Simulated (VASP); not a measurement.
Crystal: CSO.

```xyz
3
Lattice="2.6007 -3.6279 0.0000 2.6007 3.6279 0.0000 -0.9310 0.0000 4.1416" Properties=species:S:1:pos:R:3 pbc="T T T"
S     0.6916    0.0000    4.1354
O     3.6703    0.0000    1.8075
C     2.7876    0.0000    1.0286
```

The cell comes from a database or a generator and needn't be the stable form of this composition.

Base run:

```yaml
Program: VASP 6.6.1
Functional: PBEsol
Potentials_or_basis: VASP PAW PBE potentials, release 64 (S, O, C)
Cutoff: 520 eV
k_mesh: 8 × 8 × 8
Occupations: gaussian, width 0.02 eV
Spin: no spin polarisation
```

Its results: band gap on the k mesh 4.90 eV, indirect (least direct gap 4.98 eV).

Problem. The run is repeated on the same cell with these changes: functional from PBEsol to LDA; potentials or basis from VASP PAW PBE potentials, release 64 (S, O, C) to VASP PAW LDA potentials, release 64 (S, O, C). What comes out?

Solution. Band gap on the k mesh 4.78 eV, indirect (least direct gap 4.86 eV).

Caveats: the standard files for N, O and F lose accuracy on very short bonds.

Wall-clock times with 3 atoms in the input: PBEsol band structure, 2.4 min; LDA band structure, 2.5 min. They ran on one MPI rank of Intel Xeon Platinum 8488C (Sapphire Rapids). Launch command: `mpirun -np 1 vasp_std > vasp.out`. This isn't a like-for-like benchmark. The hosts were shared with other jobs, which can slow a run.
